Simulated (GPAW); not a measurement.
# MgS (Niningerite) (Fm-3m) in GPAW: settings compared

The runs below take MgS (Niningerite) through relaxation of cell and atoms, single point, with PBEsol+D3(BJ)+ATM, PBEsol+D4, LDA.

All numbers are computed with GPAW 26.7.0; they aren't measurements. Logs are shortened: lines on timing, memory, paths and dates and some standing lists are left out, and cuts for length are marked. The log counts tension as positive stress, the text compression.

**1. Starting point**

The structure is cubic, space group Fm-3m (No. 225). Conventional cell: a = 5.203 Å, b = 5.203 Å, c = 5.203 Å, α = 90.00°, β = 90.00°, γ = 90.00°. S (site symmetry m-3m) has 6 Mg at 2.60 Å as nearest neighbours. Mg (site symmetry m-3m) has 6 S at 2.60 Å as nearest neighbours.

**2. Relaxation of cell and atoms, PBEsol+D3(BJ)+ATM**

run.py reads:

```python
from ase import Atoms
from ase.calculators.mixing import SumCalculator
from ase.filters import FrechetCellFilter
from ase.io import write
from ase.optimize import BFGS
from dftd3.ase import DFTD3
from gpaw import GPAW, PW, setup_paths

setup_paths.insert(0, '.')

atoms = Atoms(['S', 'Mg'],
              cell=[[0.0, 2.60165, 2.60165],
                    [2.60165, 0.0, 2.60165],
                    [2.60165, 2.60165, 0.0]],
              scaled_positions=[[0.5, 0.5, 0.5],
                                [0.0, 0.0, 0.0]],
              pbc=True)

calc = GPAW(mode=PW(800),
            xc='PBEsol',
            kpts={'size': (9, 9, 9), 'gamma': True},
            occupations={'name': 'fermi-dirac', 'width': 0.05},
            nbands=16,
            convergence={'density': 1e-05, 'forces': 0.0001},
            maxiter=150,
            txt='gpaw.txt')
atoms.calc = SumCalculator([calc, DFTD3(damping='d3bj', params_tweaks=dict(method='pbesol', atm=True))])
opt = BFGS(FrechetCellFilter(atoms), trajectory='relax.traj', logfile='-')
done = opt.run(fmax=0.02, steps=60)
calc.write('gs.gpw')
write('result.traj', atoms)
print('Converged:', done)
print('Cell:', atoms.cell.cellpar().round(4))
print('Volume:', round(atoms.get_volume(), 4))
print(atoms.get_scaled_positions().round(5))
```

Potentials or basis: PAW data sets generated in the run's folder for this functional, pw.

Run with:

```sh
gpaw-setup -f PBEsol Mg S
OMP_NUM_THREADS=1 python run.py
```

gpaw.txt:

```text
__  _  _
 | _ |_)|_||  |
 |__||  | ||/\| - 26.7.0

Input parameters:
  mode=PW(ecut=800.0),
  convergence={'density': 1e-05, 'forces': 0.0001},
  kpts=MonkhorstPack(size=(9, 9, 9), gamma=True),
  maxiter=150,
  nbands=16,
  occupations=Occupations(name='fermi-dirac', width=0.05),
  xc=XC(name='PBEsol')

Diagonalizing LCAO Hamiltonian
Converting LCAO to pw mode

               S

       Mg

Atoms  # Å, Bohr magnetons
|   | symbol |        x |        y |        z |    initial magnetic moments |
|---|--------|----------|----------|----------|-----------------------------|
| 0 |      S | 2.601650 | 2.601650 | 2.601650 | ( 0.0000,  0.0000,  0.0000) |
| 1 |     Mg | 0.000000 | 0.000000 | 0.000000 | ( 0.0000,  0.0000,  0.0000) |

Unit cell  # Å
| periodic |        x |        y |        z |  lengths |    angles |
|----------|----------|----------|----------|----------|-----------|
|      yes | 0.000000 | 2.601650 | 2.601650 | 3.679289 | 60.000000 |
|      yes | 2.601650 | 0.000000 | 2.601650 | 3.679289 | 60.000000 |
|      yes | 2.601650 | 2.601650 | 0.000000 | 3.679289 | 60.000000 |

Number of symmetries: 48
Symmetry operations  # r_c * U_cc + t_c -> r_c
|    | kind |            matrix            |
|----|------|------------------------------|
|  0 |  σ   |  1, 0, 0,  1, 0,-1,  1,-1, 0 |
|  1 |  C2  |  1, 0, 0,  1,-1, 0,  1, 0,-1 |
|  2 |  E   |  1, 0, 0,  0, 1, 0,  0, 0, 1 |
|  3 |  σ   |  1, 0, 0,  0, 0, 1,  0, 1, 0 |
|  4 |  C4  |  1, 0,-1,  1, 0, 0,  1,-1, 0 |
|  5 |  S6  |  1, 0,-1,  1,-1, 0,  1, 0, 0 |
|  6 |  σ   |  1, 0,-1,  0, 1,-1,  0, 0,-1 |
|  7 |  C3  |  1, 0,-1,  0, 0,-1,  0, 1,-1 |
|  8 |  S6  |  1,-1, 0,  1, 0, 0,  1, 0,-1 |
|  9 |  C4  |  1,-1, 0,  1, 0,-1,  1, 0, 0 |
| 10 |  C3  |  1,-1, 0,  0,-1, 1,  0,-1, 0 |
| 11 |  σ   |  1,-1, 0,  0,-1, 0,  0,-1, 1 |
| 12 |  σ   |  0, 1, 0,  1, 0, 0,  0, 0, 1 |
| 13 |  C4  |  0, 1, 0,  0, 1,-1, -1, 1, 0 |
| 14 |  C3  |  0, 1, 0,  0, 0, 1,  1, 0, 0 |
| 15 |  S6  |  0, 1, 0, -1, 1, 0,  0, 1,-1 |
| 16 |  C2  |  0, 1,-1,  1, 0,-1,  0, 0,-1 |
| 17 |  σ   |  0, 1,-1,  0, 1, 0, -1, 1, 0 |
| 18 |  S4  |  0, 1,-1,  0, 0,-1,  1, 0,-1 |
| 19 |  C4  |  0, 1,-1, -1, 1, 0,  0, 1, 0 |
| 20 |  C3  |  0, 0, 1,  1, 0, 0,  0, 1, 0 |
| 21 |  σ   |  0, 0, 1,  0, 1, 0,  1, 0, 0 |
| 22 |  S6  |  0, 0, 1,  0,-1, 1, -1, 0, 1 |
| 23 |  C4  |  0, 0, 1, -1, 0, 1,  0,-1, 1 |
| 24 |  S4  |  0, 0,-1,  1, 0,-1,  0, 1,-1 |
| 25 |  C3  |  0, 0,-1,  0, 1,-1,  1, 0,-1 |
| 26 |  C2  |  0, 0,-1,  0,-1, 0, -1, 0, 0 |
| 27 |  S6  |  0, 0,-1, -1, 0, 0,  0,-1, 0 |
| 28 |  S4  |  0,-1, 1,  1,-1, 0,  0,-1, 0 |
| 29 |  C4  |  0,-1, 1,  0, 0, 1, -1, 0, 1 |
| 30 |  C2  |  0,-1, 1,  0,-1, 0,  1,-1, 0 |
| 31 |  σ   |  0,-1, 1, -1, 0, 1,  0, 0, 1 |
| 32 |  C3  |  0,-1, 0,  1,-1, 0,  0,-1, 1 |
| 33 |  S6  |  0,-1, 0,  0, 0,-1, -1, 0, 0 |
[... 178 lines left out ...]
Fermi level: 5.816
Eigenvalues  # (at kpt = [0.000, 0.000, 0.000])
| band index |      eig [eV] | occ [0-2] |
|------------|---------------|-----------|
|          0 |       -69.899 |     2.000 |
|          1 |       -36.870 |     2.000 |
|          2 |       -36.870 |     2.000 |
|          3 |       -36.870 |     2.000 |
|          4 |        -8.103 |     2.000 |
|          5 |         4.579 |     2.000 |
[... 8 lines left out ...]
|         14 |        16.884 |     0.000 |
|         15 |        17.730 |     0.000 |

Gap: 2.843 eV
Transition (v -> c):
  (s=0, k=0, n=7, [0.00, 0.00, 0.00]) -> (s=0, k=30, n=8, [0.44, 0.44, 0.00])
Direct/indirect transitions are different
Direct gap: 3.596 eV
Transition at: (s=0, k=0, n=7, [0.00, 0.00, 0.00])

Stress tensor  # eV/Ang^3
|        x |        y |        z |
|----------|----------|----------|
| 0.005630 | 0.000000 | 0.000000 |
| 0.000000 | 0.005630 | 0.000000 |
| 0.000000 | 0.000000 | 0.005630 |

Forces  # eV/Ang
|       x |        y |        z |
|---------|----------|----------|
| 0.00000 | -0.00000 | -0.00000 |  # S    0
| 0.00000 | -0.00000 |  0.00000 |  # Mg   1

Interpolating wave functions to new cell

               S

       Mg

Atoms  # Å, Bohr magnetons
|   | symbol |         x |         y |         z |    initial magnetic moments |
|---|--------|-----------|-----------|-----------|-----------------------------|
| 0 |      S |  2.594877 |  2.594877 |  2.594877 | ( 0.0000,  0.0000,  0.0000) |
| 1 |     Mg | -0.000000 | -0.000000 | -0.000000 | ( 0.0000,  0.0000,  0.0000) |

Unit cell  # Å
| periodic |         x |         y |        z |  lengths |    angles |
|----------|-----------|-----------|----------|----------|-----------|
|      yes | -0.000000 |  2.594877 | 2.594877 | 3.669710 | 60.000000 |
|      yes |  2.594877 | -0.000000 | 2.594877 | 3.669710 | 60.000000 |
|      yes |  2.594877 |  2.594877 | 0.000000 | 3.669710 | 60.000000 |

Number of symmetries: 48
Symmetry operations  # r_c * U_cc + t_c -> r_c
|    | kind |            matrix            |
|----|------|------------------------------|
|  0 |  σ   |  1, 0, 0,  1, 0,-1,  1,-1, 0 |
|  1 |  C2  |  1, 0, 0,  1,-1, 0,  1, 0,-1 |
|  2 |  E   |  1, 0, 0,  0, 1, 0,  0, 0, 1 |
|  3 |  σ   |  1, 0, 0,  0, 0, 1,  0, 1, 0 |
|  4 |  C4  |  1, 0,-1,  1, 0, 0,  1,-1, 0 |
|  5 |  S6  |  1, 0,-1,  1,-1, 0,  1, 0, 0 |
|  6 |  σ   |  1, 0,-1,  0, 1,-1,  0, 0,-1 |
|  7 |  C3  |  1, 0,-1,  0, 0,-1,  0, 1,-1 |
|  8 |  S6  |  1,-1, 0,  1, 0, 0,  1, 0,-1 |
|  9 |  C4  |  1,-1, 0,  1, 0,-1,  1, 0, 0 |
| 10 |  C3  |  1,-1, 0,  0,-1, 1,  0,-1, 0 |
| 11 |  σ   |  1,-1, 0,  0,-1, 0,  0,-1, 1 |
| 12 |  σ   |  0, 1, 0,  1, 0, 0,  0, 0, 1 |
| 13 |  C4  |  0, 1, 0,  0, 1,-1, -1, 1, 0 |
| 14 |  C3  |  0, 1, 0,  0, 0, 1,  1, 0, 0 |
| 15 |  S6  |  0, 1, 0, -1, 1, 0,  0, 1,-1 |
| 16 |  C2  |  0, 1,-1,  1, 0,-1,  0, 0,-1 |
| 17 |  σ   |  0, 1,-1,  0, 1, 0, -1, 1, 0 |
| 18 |  S4  |  0, 1,-1,  0, 0,-1,  1, 0,-1 |
| 19 |  C4  |  0, 1,-1, -1, 1, 0,  0, 1, 0 |
| 20 |  C3  |  0, 0, 1,  1, 0, 0,  0, 1, 0 |
| 21 |  σ   |  0, 0, 1,  0, 1, 0,  1, 0, 0 |
| 22 |  S6  |  0, 0, 1,  0,-1, 1, -1, 0, 1 |
| 23 |  C4  |  0, 0, 1, -1, 0, 1,  0,-1, 1 |
| 24 |  S4  |  0, 0,-1,  1, 0,-1,  0, 1,-1 |
| 25 |  C3  |  0, 0,-1,  0, 1,-1,  1, 0,-1 |
| 26 |  C2  |  0, 0,-1,  0,-1, 0, -1, 0, 0 |
| 27 |  S6  |  0, 0,-1, -1, 0, 0,  0,-1, 0 |
| 28 |  S4  |  0,-1, 1,  1,-1, 0,  0,-1, 0 |
| 29 |  C4  |  0,-1, 1,  0, 0, 1, -1, 0, 1 |
| 30 |  C2  |  0,-1, 1,  0,-1, 0,  1,-1, 0 |
| 31 |  σ   |  0,-1, 1, -1, 0, 1,  0, 0, 1 |
| 32 |  C3  |  0,-1, 0,  1,-1, 0,  0,-1, 1 |
| 33 |  S6  |  0,-1, 0,  0, 0,-1, -1, 0, 0 |
[... 176 lines left out ...]
Fermi level: 6.116
Eigenvalues  # (at kpt = [0.000, 0.000, 0.000])
| band index |      eig [eV] | occ [0-2] |
|------------|---------------|-----------|
|          0 |       -69.806 |     2.000 |
|          1 |       -36.776 |     2.000 |
|          2 |       -36.776 |     2.000 |
|          3 |       -36.776 |     2.000 |
|          4 |        -8.070 |     2.000 |
|          5 |         4.657 |     2.000 |
[... 8 lines left out ...]
|         14 |        16.980 |     0.000 |
|         15 |        17.874 |     0.000 |

Gap: 2.859 eV
Transition (v -> c):
  (s=0, k=0, n=7, [0.00, 0.00, 0.00]) -> (s=0, k=30, n=8, [0.44, 0.44, 0.00])
Direct/indirect transitions are different
Direct gap: 3.657 eV
Transition at: (s=0, k=0, n=7, [0.00, 0.00, 0.00])

Stress tensor  # eV/Ang^3
|        x |         y |         z |
|----------|-----------|-----------|
| 0.001914 |  0.000000 |  0.000000 |
| 0.000000 |  0.001914 | -0.000000 |
| 0.000000 | -0.000000 |  0.001914 |

Forces  # eV/Ang
|        x |        y |        z |
|----------|----------|----------|
|  0.00000 | -0.00000 | -0.00000 |  # S    0
| -0.00000 |  0.00000 |  0.00000 |  # Mg   1

Interpolating wave functions to new cell

               S

       Mg

Atoms  # Å, Bohr magnetons
|   | symbol |         x |         y |        z |    initial magnetic moments |
|---|--------|-----------|-----------|----------|-----------------------------|
| 0 |      S |  2.563131 |  2.563131 | 2.563131 | ( 0.0000,  0.0000,  0.0000) |
| 1 |     Mg | -0.000000 | -0.000000 | 0.000000 | ( 0.0000,  0.0000,  0.0000) |

Unit cell  # Å
| periodic |        x |         y |        z |  lengths |    angles |
|----------|----------|-----------|----------|----------|-----------|
|      yes | 0.000000 |  2.563131 | 2.563131 | 3.624815 | 60.000000 |
|      yes | 2.563131 | -0.000000 | 2.563131 | 3.624815 | 60.000000 |
|      yes | 2.563131 |  2.563131 | 0.000000 | 3.624815 | 60.000000 |

Number of symmetries: 48
Symmetry operations  # r_c * U_cc + t_c -> r_c
|    | kind |            matrix            |
|----|------|------------------------------|
|  0 |  σ   |  1, 0, 0,  1, 0,-1,  1,-1, 0 |
|  1 |  C2  |  1, 0, 0,  1,-1, 0,  1, 0,-1 |
|  2 |  E   |  1, 0, 0,  0, 1, 0,  0, 0, 1 |
|  3 |  σ   |  1, 0, 0,  0, 0, 1,  0, 1, 0 |
|  4 |  C4  |  1, 0,-1,  1, 0, 0,  1,-1, 0 |
|  5 |  S6  |  1, 0,-1,  1,-1, 0,  1, 0, 0 |
|  6 |  σ   |  1, 0,-1,  0, 1,-1,  0, 0,-1 |
|  7 |  C3  |  1, 0,-1,  0, 0,-1,  0, 1,-1 |
|  8 |  S6  |  1,-1, 0,  1, 0, 0,  1, 0,-1 |
|  9 |  C4  |  1,-1, 0,  1, 0,-1,  1, 0, 0 |
| 10 |  C3  |  1,-1, 0,  0,-1, 1,  0,-1, 0 |
| 11 |  σ   |  1,-1, 0,  0,-1, 0,  0,-1, 1 |
| 12 |  σ   |  0, 1, 0,  1, 0, 0,  0, 0, 1 |
| 13 |  C4  |  0, 1, 0,  0, 1,-1, -1, 1, 0 |
| 14 |  C3  |  0, 1, 0,  0, 0, 1,  1, 0, 0 |
| 15 |  S6  |  0, 1, 0, -1, 1, 0,  0, 1,-1 |
| 16 |  C2  |  0, 1,-1,  1, 0,-1,  0, 0,-1 |
| 17 |  σ   |  0, 1,-1,  0, 1, 0, -1, 1, 0 |
| 18 |  S4  |  0, 1,-1,  0, 0,-1,  1, 0,-1 |
| 19 |  C4  |  0, 1,-1, -1, 1, 0,  0, 1, 0 |
| 20 |  C3  |  0, 0, 1,  1, 0, 0,  0, 1, 0 |
| 21 |  σ   |  0, 0, 1,  0, 1, 0,  1, 0, 0 |
| 22 |  S6  |  0, 0, 1,  0,-1, 1, -1, 0, 1 |
| 23 |  C4  |  0, 0, 1, -1, 0, 1,  0,-1, 1 |
| 24 |  S4  |  0, 0,-1,  1, 0,-1,  0, 1,-1 |
| 25 |  C3  |  0, 0,-1,  0, 1,-1,  1, 0,-1 |
| 26 |  C2  |  0, 0,-1,  0,-1, 0, -1, 0, 0 |
| 27 |  S6  |  0, 0,-1, -1, 0, 0,  0,-1, 0 |
| 28 |  S4  |  0,-1, 1,  1,-1, 0,  0,-1, 0 |
| 29 |  C4  |  0,-1, 1,  0, 0, 1, -1, 0, 1 |
| 30 |  C2  |  0,-1, 1,  0,-1, 0,  1,-1, 0 |
| 31 |  σ   |  0,-1, 1, -1, 0, 1,  0, 0, 1 |
| 32 |  C3  |  0,-1, 0,  1,-1, 0,  0,-1, 1 |
| 33 |  S6  |  0,-1, 0,  0, 0,-1, -1, 0, 0 |
[... 177 lines left out ...]
Fermi level: 6.639
Eigenvalues  # (at kpt = [0.000, 0.000, 0.000])
| band index |      eig [eV] | occ [0-2] |
|------------|---------------|-----------|
|          0 |       -69.358 |     2.000 |
|          1 |       -36.329 |     2.000 |
|          2 |       -36.329 |     2.000 |
|          3 |       -36.329 |     2.000 |
|          4 |        -7.916 |     2.000 |
|          5 |         5.030 |     2.000 |
[... 8 lines left out ...]
|         14 |        17.439 |     0.000 |
|         15 |        18.568 |     0.000 |

Gap: 2.934 eV
Transition (v -> c):
  (s=0, k=0, n=7, [0.00, 0.00, 0.00]) -> (s=0, k=30, n=8, [0.44, 0.44, 0.00])
Direct/indirect transitions are different
Direct gap: 3.954 eV
Transition at: (s=0, k=0, n=7, [0.00, 0.00, 0.00])

Stress tensor  # eV/Ang^3
|         x |         y |         z |
|-----------|-----------|-----------|
| -0.017314 |  0.000000 | -0.000000 |
|  0.000000 | -0.017314 |  0.000000 |
| -0.000000 |  0.000000 | -0.017314 |

Forces  # eV/Ang
|       x |       y |        z |
|---------|---------|----------|
| 0.00000 | 0.00000 | -0.00000 |  # S    0
| 0.00000 | 0.00000 | -0.00000 |  # Mg   1

# Writing to gs.gpw (mode='')
```

It took 53 s on 1 thread of Intel Xeon Platinum 8488C (Sapphire Rapids), shared host; peak memory 0.23 GiB.

What came out:

```yaml
Free_energy: -9.7484 eV
Relaxed_volume: 16.84 Å³/atom
Relaxed_cell: a = 3.625 Å, b = 3.625 Å, c = 3.625 Å, α = 60.00°, β = 60.00°, γ = 60.00°
Space_group_after_relaxing_to_0.05_Å: Fm-3m (No. 225)
Energy_gained_by_relaxing: 7.8 meV/atom
Ionic_steps: 3
Pressure_after_relaxing: 0.1 GPa
Band_gap_on_the_k_mesh: 2.93 eV, indirect (least direct gap 3.95 eV)
Dispersion_energy_per_atom: -0.292 eV
```

Step by step:
```csv
step,energy change (eV),largest force (eV/Å),pressure (GPa),volume (Å³)
1,0.0000,0.0000,-3.32,35.22
2,-0.0052,0.0000,-2.76,34.94
3,-0.0156,0.0000,0.14,33.68
```

Final structure:
```
S Mg
1.0
     0.00000    2.56313    2.56313
     2.56313    0.00000    2.56313
     2.56313    2.56313    0.00000
S Mg
1 1
Direct
  0.50000 0.50000 0.50000
  0.00000 0.00000 0.00000
```

Caveat: the real-space grid changes only in steps as the cell moves; an odd mesh through Γ misses points on the zone boundary, where band edges often lie.

(Part 1 of 2 ends here.)
